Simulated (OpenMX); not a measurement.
# ZnO (zincite) (P6_3mc) in OpenMX: a series of runs

The runs below take ZnO (zincite) through band structure, single point, equation of state, with LDA, PBE.

Everything below comes from runs of OpenMX 3.8.5. Logs are shortened: lines on timing, memory, paths and dates and some standing lists are left out, and cuts for length are marked.

**The experiment to reproduce.**

From “Electronic structure of alkaline earth and post-transition metal oxides”, 2009, arxiv:0908.1581, for a bulk crystal of ZnO: band gap 3.37 eV.

The runs below are set against these values where they give the same quantity.

### Step 1. Starting point

It takes space group P6_3mc (No. 186, hexagonal). Conventional cell: a = 3.249 Å, b = 3.249 Å, c = 5.206 Å, α = 90.00°, β = 90.00°, γ = 120.00°. Zn (site symmetry 3m) has 4 O at 1.97 to 1.98 Å as nearest neighbours. O (site symmetry 3m) has 4 Zn at 1.97 to 1.98 Å as nearest neighbours.

### Step 2. Band structure, LDA

Contents of ZnO.dat:

```
System.CurrrentDirectory             ./
System.Name                          ZnO
DATA.PATH                            ./DFT_DATA13
level.of.stdout                      1
level.of.fileout                     0
Species.Number                       2
<Definition.of.Atomic.Species
  Zn  Zn6.0H-s3p2d2          Zn_CA13H
  O   O6.0-s2p2d1            O_CA13
Definition.of.Atomic.Species>

Atoms.Number                         4
Atoms.SpeciesAndCoordinates.Unit     FRAC
<Atoms.SpeciesAndCoordinates
    1  Zn    0.6666666667    0.3333333333    0.0000000000  10.000 10.000
    2  Zn    0.3333333333    0.6666666667    0.5000000000  10.000 10.000
    3  O     0.3333333333    0.6666666667    0.8790100000   3.000  3.000
    4  O     0.6666666667    0.3333333333    0.3790100000   3.000  3.000
Atoms.SpeciesAndCoordinates>

Atoms.UnitVectors.Unit               Ang
<Atoms.UnitVectors
     3.2493080000    0.0000000000    0.0000000000
    -1.6246540000    2.8139832727    0.0000000000
     0.0000000000    0.0000000000    5.2057090000
Atoms.UnitVectors>

scf.XcType                           LDA
scf.SpinPolarization                 off
scf.ElectronicTemperature            580.226
scf.energycutoff                     500.0
scf.maxIter                          100
scf.EigenvalueSolver                 band
scf.Kgrid                            9 9 5
scf.Mixing.Type                      rmm-diisk
scf.Init.Mixing.Weight               0.05
scf.Min.Mixing.Weight                0.001
scf.Max.Mixing.Weight                0.3
scf.Mixing.History                   25
scf.Mixing.StartPulay                8
scf.criterion                        1.0e-8
scf.stress.tensor                    on
MD.Type                              nomd
Band.dispersion                      on
Band.Nkpath                          9
<Band.kpath
   17   0.000000  0.000000  0.000000    0.500000  0.000000  0.000000  G M
   10   0.500000  0.000000  0.000000    0.333333  0.333333  0.000000  M K
   20   0.333333  0.333333  0.000000    0.000000  0.000000  0.000000  K G
    9   0.000000  0.000000  0.000000    0.000000  0.000000  0.500000  G A
   17   0.000000  0.000000  0.500000    0.500000  0.000000  0.500000  A L
   10   0.500000  0.000000  0.500000    0.333333  0.333333  0.500000  L H
   20   0.333333  0.333333  0.500000    0.000000  0.000000  0.500000  H A
    9   0.500000  0.000000  0.500000    0.500000  0.000000  0.000000  L M
    9   0.333333  0.333333  0.000000    0.333333  0.333333  0.500000  K H
Band.kpath>
```

Potentials or basis: OpenMX 2013 LDA set, Zn6.0H-s3p2d2, O6.0-s2p2d1, grid cutoff 500 Ry.

The run is started by

```sh
$ openmx ZnO.dat -nt 1 > ZnO.std
```

ZnO.out:

```text
Required cutoff energy (Ryd) for 3D-grids = 500.0000
      Used cutoff energy (Ryd) for 3D-grids = 452.3390, 452.3390, 499.7334
  Num. of grids of a-, b-, and c-axes = 36, 36, 70

  Num.Grid1.    36
  Num.Grid2.    36
  Num.Grid3.    70

  Cell_Volume =    321.209799244794 (Bohr^3)
  GridVol     =      0.003540672390 (Bohr^3)
  Cell vectors (bohr) of the grid cell (gtv)
    gtv_a =  0.170563938125,  0.000000000000,  0.000000000000
    gtv_b = -0.085281969062,  0.147712703385,  0.000000000000
    gtv_c =  0.000000000000,  0.000000000000,  0.140533765518
    |gtv_a| =  0.170563938125
    |gtv_b| =  0.170563938124
    |gtv_c| =  0.140533765518

***********************************************************

***********************************************************
                  SCF history at MD= 1
***********************************************************

   SCF=   1  NormRD=  1.000000000000  Uele= -71.024977289776
   SCF=   2  NormRD=  3.061343651774  Uele= -71.063327478365
   SCF=   3  NormRD=  3.023401167134  Uele= -71.065665623029
   SCF=   4  NormRD=  1.570429177029  Uele= -71.171046722635
   SCF=   5  NormRD=  0.856008564065  Uele= -71.247100171004
   SCF=   6  NormRD=  0.623114585006  Uele= -71.273493998050
   SCF=   7  NormRD=  0.446828989285  Uele= -71.279912633356
   SCF=   8  NormRD=  0.315003497830  Uele= -71.281575086624
   SCF=   9  NormRD=  0.014067869756  Uele= -71.279288886530
   SCF=  10  NormRD=  0.004455645829  Uele= -71.279289589668
   SCF=  11  NormRD=  0.000214928542  Uele= -71.279205005722
   SCF=  12  NormRD=  0.000039647370  Uele= -71.278881817728
   SCF=  13  NormRD=  0.000006079559  Uele= -71.278943977331
   SCF=  14  NormRD=  0.000000074843  Uele= -71.278934862231
   SCF=  15  NormRD=  0.000000031409  Uele= -71.278934805838
   SCF=  16  NormRD=  0.000000003956  Uele= -71.278934823204
   SCF=  17  NormRD=  0.000000000606  Uele= -71.278934827312

***********************************************************
        Total energy (Hartree) at MD = 1
***********************************************************

  Uele.        -71.278934827312

  Ukin.        259.665947423421
  UH0.       -4104.806990177390
  UH1.           0.054402552021
  Una.        -207.592621030925
  Unl.         -59.832748870724
  Uxc0.        -26.252356044353
  Uxc1.        -26.252356044353
  Ucore.      3687.162601668218
  Uhub.          0.000000000000
  Ucs.           0.000000000000
  Uzs.           0.000000000000
  Uzo.           0.000000000000
  Uef.           0.000000000000
  UvdW           0.000000000000
  Utot.       -477.854120524085

  Note:
[... 19 lines left out ...]
  (see also PRB 72, 045121(2005) for the energy contributions)

  Chemical potential (Hartree)      -0.205763415433

***********************************************************
           Eigenvalues (Hartree) of SCF KS-eq.
***********************************************************

   Chemical Potential (Hatree) =  -0.20576341543347
   Number of States            =  51.99999999999996
   Eigenvalues
              Up-spin           Down-spin

   kloop=0
   k1=  -0.44444 k2=  -0.44445 k3=  -0.40000

    1   -4.73741051548647  -4.73741051548647
    2   -4.73740628834929  -4.73740628834929
    3   -3.07103202162820  -3.07103202162820
    4   -3.07101327480658  -3.07101327480658
    5   -3.07095283290802  -3.07095283290802
    6   -3.07092731810807  -3.07092731810807
[... 24 lines left out ...]
   31    0.15621580192094   0.15621580192094
   32    0.18376880620679   0.18376880620679
   [... 32 higher levels ...]

   kloop=1
   k1=  -0.44444 k2=  -0.44445 k3=  -0.20000

    1   -4.73741373054955  -4.73741373054955
    2   -4.73740344784351  -4.73740344784351
    3   -3.07105380910347  -3.07105380910347
    4   -3.07100089124431  -3.07100089124431
    5   -3.07097359982785  -3.07097359982785
    6   -3.07090441384311  -3.07090441384311
[... 24 lines left out ...]
   31    0.15412399816289   0.15412399816289
   32    0.21377018746992   0.21377018746992
   [... 32 higher levels ...]

   [... 200 further k-points ...]

   kloop=202
   k1=   0.00000 k2=  -0.00000 k3=   0.00000

    1   -4.73738104579093  -4.73738104579093
    2   -4.73731966307243  -4.73731966307243
    3   -3.07109625872823  -3.07109625872823
    4   -3.07086925940657  -3.07086925940657
    5   -3.07086924253126  -3.07086924253126
    6   -3.07086116996796  -3.07086116996796
[... 24 lines left out ...]
   31    0.23981913119517   0.23981913119517
   32    0.29159646528412   0.29159646528412
   [... 32 higher levels ...]

***********************************************************
                   Mulliken populations
***********************************************************

  Total spin moment (muB)   0.000000000

                    Up spin      Down spin     Sum           Diff
      1   Zn      9.780997531  9.780997531  19.561995061   0.000000000
      2   Zn      9.780997530  9.780997530  19.561995061   0.000000000
      3    O      3.219002470  3.219002470   6.438004939   0.000000000
      4    O      3.219002470  3.219002470   6.438004939   0.000000000

 Sum of MulP: up   =    26.00000 down          =    26.00000
              total=    52.00000 ideal(neutral)=    52.00000

  Decomposed Mulliken populations

    1   Zn          Up spin      Down spin     Sum           Diff
            multiple
  s           0    0.999684570  0.999684570   1.999369140   0.000000000
   sum over m      0.999684570  0.999684570   1.999369140   0.000000000
  s           1    0.298571814  0.298571814   0.597143628   0.000000000
   sum over m      0.298571814  0.298571814   0.597143628   0.000000000
  s           2    0.003796681  0.003796681   0.007593363   0.000000000
   sum over m      0.003796681  0.003796681   0.007593363   0.000000000
   sum over m+mul  1.302053065  1.302053065   2.604106131   0.000000000
  px          0    1.000451228  1.000451228   2.000902456   0.000000000
  py          0    1.000451230  1.000451230   2.000902460   0.000000000
  pz          0    1.000462353  1.000462353   2.000924706   0.000000000
   sum over m      3.001364811  3.001364811   6.002729622   0.000000000
  px          1    0.133173263  0.133173263   0.266346525   0.000000000
  py          1    0.133173461  0.133173461   0.266346923   0.000000000
  pz          1    0.130854721  0.130854721   0.261709443   0.000000000
   sum over m      0.397201446  0.397201446   0.794402891   0.000000000
   sum over m+mul  3.398566256  3.398566256   6.797132513   0.000000000
  d3z^2-r^2   0    0.990876027  0.990876027   1.981752055   0.000000000
  dx^2-y^2    0    0.993203555  0.993203555   1.986407110   0.000000000
  dxy         0    0.993203564  0.993203564   1.986407129   0.000000000
  dxz         0    0.995734400  0.995734400   1.991468800   0.000000000
  dyz         0    0.995734395  0.995734395   1.991468789   0.000000000
   sum over m      4.968751941  4.968751941   9.937503882   0.000000000
  d3z^2-r^2   1    0.024508668  0.024508668   0.049017336   0.000000000
  dx^2-y^2    1    0.026230425  0.026230425   0.052460851   0.000000000
  dxy         1    0.026230116  0.026230116   0.052460233   0.000000000
  dxz         1    0.017328518  0.017328518   0.034657036   0.000000000
  dyz         1    0.017328540  0.017328540   0.034657080   0.000000000
   sum over m      0.111626268  0.111626268   0.223252536   0.000000000
   sum over m+mul  5.080378209  5.080378209  10.160756418   0.000000000

    2   Zn          Up spin      Down spin     Sum           Diff
            multiple
  s           0    0.999684570  0.999684570   1.999369140   0.000000000
   sum over m      0.999684570  0.999684570   1.999369140   0.000000000
  s           1    0.298571814  0.298571814   0.597143628   0.000000000
   sum over m      0.298571814  0.298571814   0.597143628   0.000000000
  s           2    0.003796681  0.003796681   0.007593363   0.000000000
   sum over m      0.003796681  0.003796681   0.007593363   0.000000000
   sum over m+mul  1.302053065  1.302053065   2.604106131   0.000000000
  px          0    1.000451228  1.000451228   2.000902456   0.000000000
  py          0    1.000451230  1.000451230   2.000902460   0.000000000
  pz          0    1.000462353  1.000462353   2.000924706   0.000000000
   sum over m      3.001364811  3.001364811   6.002729622   0.000000000
  px          1    0.133173263  0.133173263   0.266346525   0.000000000
  py          1    0.133173461  0.133173461   0.266346923   0.000000000
  pz          1    0.130854721  0.130854721   0.261709443   0.000000000
   sum over m      0.397201445  0.397201445   0.794402891   0.000000000
   sum over m+mul  3.398566256  3.398566256   6.797132513   0.000000000
  d3z^2-r^2   0    0.990876027  0.990876027   1.981752055   0.000000000
  dx^2-y^2    0    0.993203555  0.993203555   1.986407110   0.000000000
  dxy         0    0.993203564  0.993203564   1.986407129   0.000000000
  dxz         0    0.995734400  0.995734400   1.991468800   0.000000000
  dyz         0    0.995734395  0.995734395   1.991468789   0.000000000
   sum over m      4.968751941  4.968751941   9.937503882   0.000000000
  d3z^2-r^2   1    0.024508668  0.024508668   0.049017336   0.000000000
  dx^2-y^2    1    0.026230425  0.026230425   0.052460850   0.000000000
  dxy         1    0.026230116  0.026230116   0.052460233   0.000000000
  dxz         1    0.017328518  0.017328518   0.034657036   0.000000000
  dyz         1    0.017328540  0.017328540   0.034657079   0.000000000
   sum over m      0.111626268  0.111626268   0.223252535   0.000000000
   sum over m+mul  5.080378209  5.080378209  10.160756417   0.000000000

    3    O          Up spin      Down spin     Sum           Diff
            multiple
  s           0    0.860387520  0.860387520   1.720775040   0.000000000
   sum over m      0.860387520  0.860387520   1.720775040   0.000000000
  s           1   -0.004180595 -0.004180595  -0.008361189   0.000000000
   sum over m     -0.004180595 -0.004180595  -0.008361189   0.000000000
   sum over m+mul  0.856206926  0.856206926   1.712413851   0.000000000
  px          0    0.785639606  0.785639606   1.571279211   0.000000000
  py          0    0.785639289  0.785639289   1.571278577   0.000000000
  pz          0    0.787634006  0.787634006   1.575268012   0.000000000
   sum over m      2.358912900  2.358912900   4.717825801   0.000000000
  px          1   -0.001142525 -0.001142525  -0.002285050   0.000000000
  py          1   -0.001142537 -0.001142537  -0.002285073   0.000000000
  pz          1   -0.000797702 -0.000797702  -0.001595405   0.000000000
   sum over m     -0.003082764 -0.003082764  -0.006165528   0.000000000
   sum over m+mul  2.355830136  2.355830136   4.711660273   0.000000000
  d3z^2-r^2   0    0.001721223  0.001721223   0.003442447   0.000000000
  dx^2-y^2    0    0.001481856  0.001481856   0.002963711   0.000000000
  dxy         0    0.001481857  0.001481857   0.002963714   0.000000000
  dxz         0    0.001140236  0.001140236   0.002280472   0.000000000
  dyz         0    0.001140235  0.001140235   0.002280471   0.000000000
   sum over m      0.006965408  0.006965408   0.013930815   0.000000000
   sum over m+mul  0.006965408  0.006965408   0.013930815   0.000000000

    4    O          Up spin      Down spin     Sum           Diff
            multiple
  s           0    0.860387520  0.860387520   1.720775040   0.000000000
   sum over m      0.860387520  0.860387520   1.720775040   0.000000000
  s           1   -0.004180595 -0.004180595  -0.008361189   0.000000000
   sum over m     -0.004180595 -0.004180595  -0.008361189   0.000000000
   sum over m+mul  0.856206925  0.856206925   1.712413851   0.000000000
  px          0    0.785639606  0.785639606   1.571279211   0.000000000
  py          0    0.785639289  0.785639289   1.571278577   0.000000000
  pz          0    0.787634006  0.787634006   1.575268012   0.000000000
   sum over m      2.358912900  2.358912900   4.717825801   0.000000000
  px          1   -0.001142525 -0.001142525  -0.002285050   0.000000000
  py          1   -0.001142537 -0.001142537  -0.002285073   0.000000000
  pz          1   -0.000797702 -0.000797702  -0.001595405   0.000000000
   sum over m     -0.003082764 -0.003082764  -0.006165528   0.000000000
   sum over m+mul  2.355830136  2.355830136   4.711660273   0.000000000
  d3z^2-r^2   0    0.001721223  0.001721223   0.003442447   0.000000000
  dx^2-y^2    0    0.001481856  0.001481856   0.002963711   0.000000000
  dxy         0    0.001481857  0.001481857   0.002963714   0.000000000
  dxz         0    0.001140236  0.001140236   0.002280472   0.000000000
  dyz         0    0.001140235  0.001140235   0.002280471   0.000000000
   sum over m      0.006965408  0.006965408   0.013930815   0.000000000
   sum over m+mul  0.006965408  0.006965408   0.013930815   0.000000000

***********************************************************
       xyz-coordinates (Ang) and forces (Hartree/Bohr)
***********************************************************

<coordinates.forces
  4
    1    Zn     1.62465   0.93799   0.00000  -0.000000048944 -0.000137538963 -0.000538546123
    2    Zn    -0.00000   1.87599   2.60285   0.000000047878  0.000137539726 -0.000538546126
    3     O    -0.00000   1.87599   4.57587   0.000000004750  0.000132075610  0.000643039488
    4     O     1.62465   0.93799   1.97302  -0.000000003679 -0.000132076374  0.000643039487
coordinates.forces>

***********************************************************
       Fractional coordinates of the final structure
***********************************************************

     1     Zn     0.66666666670000   0.33333333330000   0.00000000000000
     2     Zn     0.33333333330000   0.66666666670000   0.50000000000000
     3      O     0.33333333330000   0.66666666670000   0.87901000000000
     4      O     0.66666666670000   0.33333333330000   0.37901000000000
```

It took 2.2 min on 1 thread of AMD EPYC 7R43 (Zen 3), shared host; peak memory 0.79 GiB.

What came out:

```
Free energy             : -13003.0730 eV
Pressure                : -5.8 GPa
Largest force           : 0.034 eV/Å
Band gap on the k mesh  : 1.20 eV, direct
Band gap along the path : 1.20 eV, direct
Mulliken charges        : Zn +0.44; O -0.44 e
```

Forces in eV/Å, atoms in the order of the input:
```
Zn   0.000 -0.007 -0.028
Zn   0.000  0.007 -0.028
O    0.000  0.007  0.033
O    0.000 -0.007  0.033
```

Levels at the corners of the path, in eV from the valence-band top:
| point | band 24 | band 25 | band 26 | band 27 | band 28 | band 29 |
| --- | --- | --- | --- | --- | --- | --- |
| Γ | 0.00 | 0.00 | 0.00 | 1.20 | 5.66 | 8.44 |
| M | -2.30 | -1.31 | -0.82 | 6.21 | 6.83 | 7.69 |
| K | -1.95 | -1.95 | -1.75 | 7.65 | 7.89 | 7.89 |
| Γ | 0.00 | 0.00 | 0.00 | 1.20 | 5.66 | 8.44 |
| A | -0.39 | -0.39 | -0.39 | 3.79 | 3.79 | 10.27 |
| L | -1.52 | -1.36 | -1.36 | 5.76 | 5.76 | 8.49 |
| H | -2.75 | -1.23 | -1.23 | 8.02 | 8.02 | 8.13 |
| A|L | -0.39 | -0.39 | -0.39 | 3.79 | 3.79 | 10.27 |
| M|K | -2.30 | -1.31 | -0.82 | 6.21 | 6.83 | 7.69 |
| H | -2.75 | -1.23 | -1.23 | 8.02 | 8.02 | 8.13 |

Caveat: Mulliken charges move with the basis; the basis of atomic orbitals isn't converged, which shifts pressures, moduli and gaps.

### Step 3. Single point, LDA, 11.90 Å³/atom

ZnO.dat, as its differences from that of step 2:

```diff
@@ -41,16 +41,2 @@
 scf.criterion                        1.0e-8
-scf.stress.tensor                    on
 MD.Type                              nomd
-Band.dispersion                      on
-Band.Nkpath                          9
-<Band.kpath
-   17   0.000000  0.000000  0.000000    0.500000  0.000000  0.000000  G M
-   10   0.500000  0.000000  0.000000    0.333333  0.333333  0.000000  M K
-   20   0.333333  0.333333  0.000000    0.000000  0.000000  0.000000  K G
-    9   0.000000  0.000000  0.000000    0.000000  0.000000  0.500000  G A
-   17   0.000000  0.000000  0.500000    0.500000  0.000000  0.500000  A L
-   10   0.500000  0.000000  0.500000    0.333333  0.333333  0.500000  L H
-   20   0.333333  0.333333  0.500000    0.000000  0.000000  0.500000  H A
-    9   0.500000  0.000000  0.500000    0.500000  0.000000  0.000000  L M
-    9   0.333333  0.333333  0.000000    0.333333  0.333333  0.500000  K H
-Band.kpath>
```

Potentials or basis: OpenMX 2013 LDA set, Zn6.0H-s3p2d2, O6.0-s2p2d1, fixed grid of 36 × 36 × 70 points.

The run is started by

```sh
$ openmx ZnO.dat -nt 1 > ZnO.std
```

Run time: 2 min. Hardware: 1 thread of AMD EPYC 7R43 (Zen 3), shared host; peak memory 0.78 GiB.

It converged, with:

* Free energy: -13003.0730 eV
* Largest force: 0.034 eV/Å
* Band gap on the k mesh: 1.20 eV, direct
* Mulliken charges: Zn +0.44; O -0.44 e

Caveat: Mulliken charges move with the basis; the basis of atomic orbitals isn't converged, which shifts pressures, moduli and gaps.

### Step 4. Single point, LDA, 11.66 Å³/atom (volume scaled by 0.98)

ZnO.dat, as its differences from that of step 3:

```diff
@@ -22,5 +22,5 @@
 <Atoms.UnitVectors
-     3.2493080000    0.0000000000    0.0000000000
-    -1.6246540000    2.8139832727    0.0000000000
-     0.0000000000    0.0000000000    5.2057090000
+     3.2274999067    0.0000000000    0.0000000000
+    -1.6137499533    2.7950969099    0.0000000000
+     0.0000000000    0.0000000000    5.1707703030
 Atoms.UnitVectors>
@@ -30,3 +30,2 @@
 scf.ElectronicTemperature            580.226
-scf.energycutoff                     500.0
 scf.maxIter                          100
@@ -42 +41,3 @@
 MD.Type                              nomd
+scf.Ngrid                            36 36 70
+scf.energycutoff                     500.0
```

The run is started by

```sh
$ openmx ZnO.dat -nt 1 > ZnO.std
```

Run time: 2.2 min. Hardware: 1 thread of AMD EPYC 7R43 (Zen 3), shared host; peak memory 0.79 GiB.

Results (log left out):

```yaml
Free_energy: -13003.0999 eV
Largest_force: 0.036 eV/Å
Band_gap_on_the_k_mesh: 1.25 eV, direct
Mulliken_charges: Zn +0.43; O -0.43 e
```

Caveat: Mulliken charges move with the basis; the basis of atomic orbitals isn't converged, which shifts pressures, moduli and gaps.

[end of part 1 of 2]
